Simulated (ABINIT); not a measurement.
# HfS2 (P-3m1) in ABINIT: notebook

One crystal, HfS2, is run at these levels: PBE, HSE06; tasks: single point.

Program: ABINIT 10.8.3 (patched build). These are calculated values, not measurements. Logs are shortened: lines on timing, memory, paths and dates and some standing lists are left out, and cuts for length are marked. The log counts tension as positive stress, the text compression.

**The experiment to reproduce.**

“Stress-Tuned Optical Transitions in Layered 1T-MX2 (M=Hf, Zr, Sn; X=S, Se) Crystals”, 2022, pmc:9565717 quotes, for a bulk crystal of HfS2: band gap 1.96 eV (indirect).

From “Stress-Tuned Optical Transitions in Layered 1T-MX2 (M= Hf, Zr, Sn; X= S, Se) Crystals”, 2022, arxiv:2210.12074, for a bulk crystal of HfS2: band gap 1.96 eV (indirect).

How close the calculation comes is told below.

## Step 1: The crystal as given

It takes space group P-3m1 (No. 164, trigonal). Conventional cell: a = 3.640 Å, b = 3.640 Å, c = 6.056 Å, α = 90.00°, β = 90.00°, γ = 120.00°. Hf (site symmetry -3m) is surrounded by 6 S at 2.54 Å. S (site symmetry 3m) has 3 Hf at 2.54 Å as nearest neighbours.

The cell is a database's computed one.

## Step 2: Single point, PBE

The input, run.abi:

```
# Pseudopotentials
pp_dirpath "./"
pseudos "72_Hf_12_2.3_3.0_pbe_n_v1.0.psp8, 16_S_6_1.8_1.9_pbe_n_v1.0.psp8"

# Structure
acell 3*1.0 Angstrom
rprim
     3.6396641800     0.0000000000     0.0000000000
    -1.8198320900     3.1520416411     0.0000000000
     0.0000000000     0.0000000000     6.0555624700
ntypat 2
znucl 72 16
natom 3
typat 1 2 2
xred
     0.0000000000     0.0000000000     0.0000000000
     0.3333333333     0.6666666667     0.2360479500
     0.6666666667     0.3333333333     0.7639520500

# Plane-wave basis
ecut 18.0

# k points
kptopt 1
ngkpt 6 6 4
nshiftk 1
shiftk 0.0 0.0 0.0

# Exchange and correlation
ixc 11

# Bands and occupations
nband 14
occopt 1

# SCF cycle
nstep 100
tolvrs 1.0e-10
diemac 6.0

# Output
iomode 3
prtwf 0
prtden 0
prteig 0
prtebands 0
enunit 2
```

Potentials or basis: SPMS NC PBE v1.0.

The run is started by

```
$ mpirun --bind-to none -np 8 abinit run.abi > log 2>&1
```

run.abo:

```text
.Version 10.8.3 of ABINIT
 Symmetries : space group P-3 m 1 (#164); Bravais hP (primitive hexag.)
================================================================================
 Values of the parameters that define the memory need of the present run
     intxc =       0    ionmov =       0      iscf =       7    lmnmax =       8
     lnmax =       8     mgfft =      45  mpssoang =       4    mqgrid =    3001
     natom =       3  nloc_mem =       1    nspden =       1   nspinor =       1
    nsppol =       1      nsym =      12    n1xccc =    2501    ntypat =       2
    occopt =       1   xclevel =       2
       mpw =        1726          nfft =       40500          nkpt =          24
================================================================================
================================================================================

--------------------------------------------------------------------------------
------------- Echo of variables that govern the present computation ------------
--------------------------------------------------------------------------------
 -outvars: echo values of preprocessed input variables --------
            acell      1.8897261259E+00  1.8897261259E+00  1.8897261259E+00 Bohr
              amu      1.78490000E+02  3.20660000E+01
           diemac      6.00000000E+00
             ecut      1.80000000E+01 Hartree
           enunit           2
              ixc          11
         kptrlatt        6    0    0      0    6    0      0    0    4
          kptrlen      4.12678109E+01
            natom           3
            nband          14
            ngfft          30      30      45
             nkpt          24
            nstep         100
             nsym          12
           ntypat           2
           prtden           0
        prtebands           0
           prteig           0
            prtwf           0
            rprim      3.6396641800E+00  0.0000000000E+00  0.0000000000E+00
                      -1.8198320900E+00  3.1520416411E+00  0.0000000000E+00
                       0.0000000000E+00  0.0000000000E+00  6.0555624700E+00
          spgroup         164
           tolvrs      1.00000000E-10
            typat      1  2  2
           xangst      0.0000000000E+00  0.0000000000E+00  0.0000000000E+00
                      -4.5901713174E-16  2.1013610941E+00  1.4294031071E+00
                       1.8198320900E+00  1.0506805470E+00  4.6261593629E+00
            xcart      0.0000000000E+00  0.0000000000E+00  0.0000000000E+00
                      -8.6741666610E-16  3.9709969594E+00  2.7011803960E+00
                       3.4389842452E+00  1.9854984797E+00  8.7421742106E+00
             xred      0.0000000000E+00  0.0000000000E+00  0.0000000000E+00
                       3.3333333333E-01  6.6666666667E-01  2.3604795000E-01
                       6.6666666667E-01  3.3333333333E-01  7.6395205000E-01
            znucl       72.00000   16.00000

================================================================================

 chkinp: Checking input parameters for consistency.

================================================================================
== DATASET  1 ==================================================================

--- !DatasetInfo
iteration_state: {dtset: 1, }
dimensions: {natom: 3, nkpt: 24, mband: 14, nsppol: 1, nspinor: 1, nspden: 1, mpw: 1726, }
cutoff_energies: {ecut:  18.0, pawecutdg:  -1.0, }
electrons: {nelect:   2.40000000E+01, charge:   0.00000000E+00, occopt:   1.00000000E+00, tsmear:   1.00000000E-02, }
meta: {optdriver: 0, ionmov: 0, optcell: 0, iscf: 7, paral_kgb: 0, }
...

 Exchange-correlation functional for the present dataset will be:
  GGA: Perdew-Burke-Ernzerhof functional - ixc=11
  J.P.Perdew, K.Burke, M.Ernzerhof, PRL 77, 3865 (1996)

 Real(R)+Recip(G) space primitive vectors, cartesian coordinates (Bohr,Bohr^-1):
 R(1)=  6.8779685  0.0000000  0.0000000  G(1)=  0.1453918  0.0839420  0.0000000
 R(2)= -3.4389842  5.9564954  0.0000000  G(2)=  0.0000000  0.1678840  0.0000000
 R(3)=  0.0000000  0.0000000 11.4433546  G(3)=  0.0000000  0.0000000  0.0873870
 Unit cell volume ucvol=  4.6881808E+02 bohr^3
 Angles (23,13,12)=  9.00000000E+01  9.00000000E+01  1.20000000E+02 degrees

 getcut: wavevector=  0.0000  0.0000  0.0000  ngfft=  30  30  45
         ecut(hartree)=     18.000   => boxcut(ratio)=   2.01325

--- Pseudopotential description ------------------------------------------------
- pspini: atom type   1  psp file is ./72_Hf_12_2.3_3.0_pbe_n_v1.0.psp8
    8   11    3    4       600   0.00000      pspcod,pspxc,lmax,lloc,mmax,r2well
    5.99000000000000    5.40000000000000    0.00000000000000   rchrg,fchrg,qchrg
     nproj     2     2     2     2
     extension_switch     1

- pspini: atom type   2  psp file is ./16_S_6_1.8_1.9_pbe_n_v1.0.psp8
    8   11    2    4       600   0.00000      pspcod,pspxc,lmax,lloc,mmax,r2well
    5.99000000000000    6.00000000000000    0.00000000000000   rchrg,fchrg,qchrg
     nproj     2     2     2
     extension_switch     1

   1.31614407E+03                                ecore*ucvol(ha*bohr**3)
--------------------------------------------------------------------------------

================================================================================

--- !BeginCycle
iteration_state: {dtset: 1, }
solver: {iscf: 7, nstep: 100, nline: 4, wfoptalg: 0, }
tolerances: {tolvrs: 1.00E-10, }
...

     iter   Etot(hartree)      deltaE(h)  residm     vres2
 ETOT  1  -78.598022897424    -7.860E+01 4.450E-02 1.241E+02
 ETOT  2  -78.616346979552    -1.832E-02 1.463E-02 2.200E+02
 ETOT  3  -78.669682979495    -5.334E-02 1.805E-03 5.108E+00
 ETOT  4  -78.670538029297    -8.550E-04 1.649E-03 4.561E-02
 ETOT  5  -78.670553687923    -1.566E-05 9.224E-04 9.330E-04
 ETOT  6  -78.670553955778    -2.679E-07 6.765E-04 2.304E-04
 ETOT  7  -78.670553994680    -3.890E-08 4.937E-04 2.444E-06
 ETOT  8  -78.670553995300    -6.192E-10 3.764E-04 6.324E-08
 ETOT  9  -78.670553995318    -1.852E-11 2.484E-04 1.067E-08
 ETOT 10  -78.670553995319    -8.953E-13 1.650E-04 3.744E-10
 ETOT 11  -78.670553995321    -1.833E-12 1.056E-04 2.445E-11

 At SCF step   11       vres2   =  2.45E-11 < tolvrs=  1.00E-10 =>converged.

 Cartesian components of stress tensor (hartree/bohr^3)
  sigma(1 1)= -4.77882731E-05  sigma(3 2)=  0.00000000E+00
  sigma(2 2)= -4.77882730E-05  sigma(3 1)=  0.00000000E+00
  sigma(3 3)= -7.00036053E-05  sigma(2 1)=  0.00000000E+00

--- !ResultsGS
iteration_state: {dtset: 1, }
comment   : Summary of ground state results
lattice_vectors:
- [  6.8779685,   0.0000000,   0.0000000, ]
- [ -3.4389842,   5.9564954,   0.0000000, ]
- [  0.0000000,   0.0000000,  11.4433546, ]
lattice_lengths: [   6.87797,    6.87797,   11.44335, ]
lattice_angles: [ 90.000,  90.000, 120.000, ] # degrees, (23, 13, 12)
lattice_volume:   4.6881808E+02
convergence: {deltae: -1.833E-12, res2:  2.445E-11, residm:  1.056E-04, diffor: null, }
etotal    :  -7.86705540E+01
entropy   :   0.00000000E+00
fermie    :   1.26301486E-01
cartesian_stress_tensor: # hartree/bohr^3
- [ -4.77882731E-05,   0.00000000E+00,   0.00000000E+00, ]
- [  0.00000000E+00,  -4.77882730E-05,   0.00000000E+00, ]
- [  0.00000000E+00,   0.00000000E+00,  -7.00036053E-05, ]
pressure_GPa:   1.6238E+00
xred      :
- [  0.0000E+00,   0.0000E+00,   0.0000E+00, Hf]
- [  3.3333E-01,   6.6667E-01,   2.3605E-01,  S]
- [  6.6667E-01,   3.3333E-01,   7.6395E-01,  S]
cartesian_forces: # hartree/bohr
- [ -0.00000000E+00,  -0.00000000E+00,  -0.00000000E+00, ]
- [ -0.00000000E+00,   9.04103848E-29,   3.73395009E-03, ]
- [ -0.00000000E+00,  -9.04103848E-29,  -3.73395009E-03, ]
force_length_stats: {min:   0.00000000E+00, max:   3.73395009E-03, mean:   2.48930006E-03, }
...

 Integrated electronic density in atomic spheres:
 ------------------------------------------------
 Atom  Sphere_radius  Integrated_density
    1        2.00000          8.31664832
    2        2.00000          3.97018299
    3        2.00000          3.97018299
================================================================================

 ----iterations are completed or convergence reached----

 Mean square residual over all n,k,spin=   85.956E-08; max=  10.560E-05
 reduced coordinates (array xred) for    3 atoms
       0.000000000000      0.000000000000      0.000000000000
       0.333333333333      0.666666666667      0.236047950000
       0.666666666667      0.333333333333      0.763952050000
 rms dE/dt=  2.0143E-02; max dE/dt=  4.2729E-02; dE/dt below (all hartree)
    1       0.000000000000      0.000000000000      0.000000000000
    2       0.000000000000     -0.000000000000     -0.042728914932
    3       0.000000000000      0.000000000000      0.042728914932

 cartesian coordinates (angstrom) at end:
    1      0.00000000000000     0.00000000000000     0.00000000000000
    2     -0.00000000000000     2.10136109406667     1.42940310714044
    3      1.81983209000000     1.05068054703333     4.62615936285956

 cartesian forces (hartree/bohr) at end:
    1     -0.00000000000000    -0.00000000000000    -0.00000000000000
    2     -0.00000000000000     0.00000000000000     0.00373395008730
    3     -0.00000000000000    -0.00000000000000    -0.00373395008730
 frms,max,avg= 1.7602010E-03 3.7339501E-03   0.000E+00  0.000E+00  0.000E+00 h/b

 cartesian forces (eV/Angstrom) at end:
    1     -0.00000000000000    -0.00000000000000    -0.00000000000000
    2     -0.00000000000000     0.00000000000000     0.19200743347238
    3     -0.00000000000000    -0.00000000000000    -0.19200743347238
 frms,max,avg= 9.0513172E-02 1.9200743E-01   0.000E+00  0.000E+00  0.000E+00 e/A
 length scales=  1.889726125908  1.889726125908  1.889726125908 bohr
              =  1.000000000000  1.000000000000  1.000000000000 angstroms
 Fermi (or HOMO) energy (hartree) =   0.12630   Average Vxc (hartree)=  -0.35307
 Eigenvalues (hartree) for nkpt=  24  k points:
 kpt#   1, nband= 14, wtk=  0.00694, kpt=  0.0000  0.0000  0.0000 (reduced coord)
  -2.14983   -0.99805   -0.99393   -0.99393   -0.34957   -0.28875   -0.03890    0.02671
   0.02671    0.12545    0.12630    0.12630    0.20299    0.20303
 prteigrs : prtvol=0 or 1, do not print more k-points.

 Fermi (or HOMO) energy (eV) =   3.43684   Average Vxc (eV)=  -9.60746
 Eigenvalues (   eV  ) for nkpt=  24  k points:
 kpt#   1, nband= 14, wtk=  0.00694, kpt=  0.0000  0.0000  0.0000 (reduced coord)
 -58.49990  -27.15823  -27.04631  -27.04631   -9.51232   -7.85717   -1.05855    0.72691
   0.72691    3.41358    3.43684    3.43684    5.52362    5.52475
 prteigrs : prtvol=0 or 1, do not print more k-points.

--- !EnergyTerms
iteration_state     : {dtset: 1, }
comment             : Components of total free energy in Hartree
kinetic             :  2.20575717517552E+01
hartree             :  1.90576644026953E+01
xc                  : -2.01695082688846E+01
Ewald energy        : -4.65583702050105E+01
psp_core            :  2.80736628574588E+00
local_psp           : -5.30694453483856E+01
non_local_psp       : -2.79583261323663E+00
total_energy        : -7.86705539953208E+01
total_energy_eV     : -2.14073483095198E+03
band_energy         : -1.10260475792631E+01
...

 Cartesian components of stress tensor (hartree/bohr^3)
  sigma(1 1)= -4.77882731E-05  sigma(3 2)=  0.00000000E+00
  sigma(2 2)= -4.77882730E-05  sigma(3 1)=  0.00000000E+00
  sigma(3 3)= -7.00036053E-05  sigma(2 1)=  0.00000000E+00

-Cartesian components of stress tensor (GPa)         [Pressure=  1.6238E+00 GPa]
- sigma(1 1)= -1.40597953E+00  sigma(3 2)=  0.00000000E+00
- sigma(2 2)= -1.40597953E+00  sigma(3 1)=  0.00000000E+00
- sigma(3 3)= -2.05957717E+00  sigma(2 1)=  0.00000000E+00

== END DATASET(S) ==============================================================
================================================================================

 -outvars: echo values of variables after computation  --------
            acell      1.8897261259E+00  1.8897261259E+00  1.8897261259E+00 Bohr
           etotal     -7.8670553995E+01
            fcart     -0.0000000000E+00 -0.0000000000E+00 -0.0000000000E+00
                      -0.0000000000E+00  9.0410384786E-29  3.7339500873E-03
                      -0.0000000000E+00 -9.0410384786E-29 -3.7339500873E-03
            rprim      3.6396641800E+00  0.0000000000E+00  0.0000000000E+00
                      -1.8198320900E+00  3.1520416411E+00  0.0000000000E+00
                       0.0000000000E+00  0.0000000000E+00  6.0555624700E+00
           strten     -4.7788273060E-05 -4.7788272969E-05 -7.0003605292E-05
                       0.0000000000E+00  0.0000000000E+00  0.0000000000E+00
           xangst      0.0000000000E+00  0.0000000000E+00  0.0000000000E+00
                      -4.5901713174E-16  2.1013610941E+00  1.4294031071E+00
                       1.8198320900E+00  1.0506805470E+00  4.6261593629E+00
             xred      0.0000000000E+00  0.0000000000E+00  0.0000000000E+00
                       3.3333333333E-01  6.6666666667E-01  2.3604795000E-01
                       6.6666666667E-01  3.3333333333E-01  7.6395205000E-01
 Calculation completed.
```

It took 3.1 s on 8 MPI ranks of Arm Neoverse V2, shared host; peak memory 0.48 GiB.

What came out:

```yaml
Free_energy: -2140.7348 eV
Pressure: 1.6 GPa
Largest_force: 0.192 eV/Å
Band_gap_on_the_k_mesh: 1.24 eV, indirect (least direct gap 2.00 eV)
Valence_electrons_inside_the_program's_atomic_spheres: Hf 8.32; S 3.97
```

Forces in eV/Å, atoms in the order of the input:
```
Hf   0.000  0.000  0.000
S    0.000  0.000  0.192
S    0.000  0.000 -0.192
```

Levels at points of the mesh, in eV from the valence-band top:
```csv
k point,band 8,band 9,band 10,band 11,band 12,band 13,band 14
"(0.00, 0.00, 0.00)",-2.71,-2.71,-0.02,0.00,0.00,2.09,2.09
"(0.50, 0.00, 0.00)",-2.80,-2.40,-2.34,-1.70,-1.19,1.39,4.13
"(0.00, 0.00, 0.50)",-2.68,-2.68,-1.55,-0.09,-0.09,2.06,2.06
"(0.50, 0.00, 0.50)",-3.26,-2.50,-2.23,-1.02,-0.86,1.24,4.12
```

Caveat: spin-orbit coupling is left out, which moves the levels of the heavy elements; this functional lacks dispersion, which binds the layers, so the pressure and a relaxed spacing across them are unreliable.

## Step 3: Single point, HSE06

Edit run.abi of step 2 so:

```diff
@@ -29,3 +29,3 @@
 # Exchange and correlation
-ixc 11
+ixc -428
 
@@ -36,5 +36,5 @@
 # SCF cycle
-nstep 100
-tolvrs 1.0e-10
+nstep 60
 diemac 6.0
+toldfe 1.0e-7
```

Potentials or basis: SPMS NC PBE v1.0.

The run is started by

```
$ mpirun --bind-to none -np 8 abinit run.abi > log 2>&1
```

Run time: 37 min. Hardware: 8 MPI ranks of Arm Neoverse V2, shared host; peak memory 0.96 GiB.

The run converged. Its results:

```
Free energy                                           : -2140.9525 eV
Pressure                                              : 0.8 GPa
Largest force                                         : 0.040 eV/Å
Band gap on the k mesh                                : 2.10 eV, indirect (least direct gap 2.94 eV)
Valence electrons inside the program's atomic spheres : Hf 8.26; S 3.98
```

Forces on the atoms (eV/Å):
```
Hf   0.000  0.000  0.000
S    0.000  0.000  0.040
S    0.000  0.000 -0.040
```

Levels at points of the mesh, in eV from the valence-band top:
```csv
k point,band 9,band 10,band 11,band 12,band 13,band 14
"(0.00, 0.00, 0.00)",-2.97,-0.03,0.00,0.00,3.06,3.06
"(0.50, 0.00, 0.00)",-2.64,-2.51,-1.89,-1.35,2.23,5.28
"(0.00, 0.00, 0.50)",-2.94,-1.69,-0.09,-0.09,3.03,3.03
"(0.50, 0.00, 0.50)",-2.76,-2.42,-1.17,-0.98,2.10,5.31
```

Caveat: Libxc's HSE differs a little from that of other programs; the potentials were made for another functional, which shifts forces and pressure; spin-orbit coupling is left out, which moves the levels of the heavy elements; this functional lacks dispersion, which binds the layers, so the pressure and a relaxed spacing across them are unreliable.

## Step 4: Against experiment

Step 2. A measured gap of HfS2 is 1.96 eV (indirect; quoted in “Stress-Tuned Optical Transitions in Layered 1T-MX2 (M=Hf, Zr, Sn; X=S, Se) Crystals”, 2022, pmc:9565717); the calculated 1.24 eV misses it by -0.72 eV. Spin-orbit coupling on Hf is left out. The value is that of PBE on a finite k mesh, which can miss the band edges, without temperature or zero-point motion. Semilocal functionals fall short of measured gaps as a rule. The cell is a database's relaxed one, not the measured one, which moves gaps too.

Step 3. Measured gap of HfS2: 1.96 eV (indirect; quoted in “Stress-Tuned Optical Transitions in Layered 1T-MX2 (M= Hf, Zr, Sn; X= S, Se) Crystals”, 2022, arxiv:2210.12074). This calculation gives 2.10 eV (+0.14 eV). Spin-orbit coupling on Hf is left out. The value is that of HSE06 on a finite k mesh, which can miss the band edges, without temperature or zero-point motion. The cell is a database's relaxed one, not the measured one, which moves gaps too.
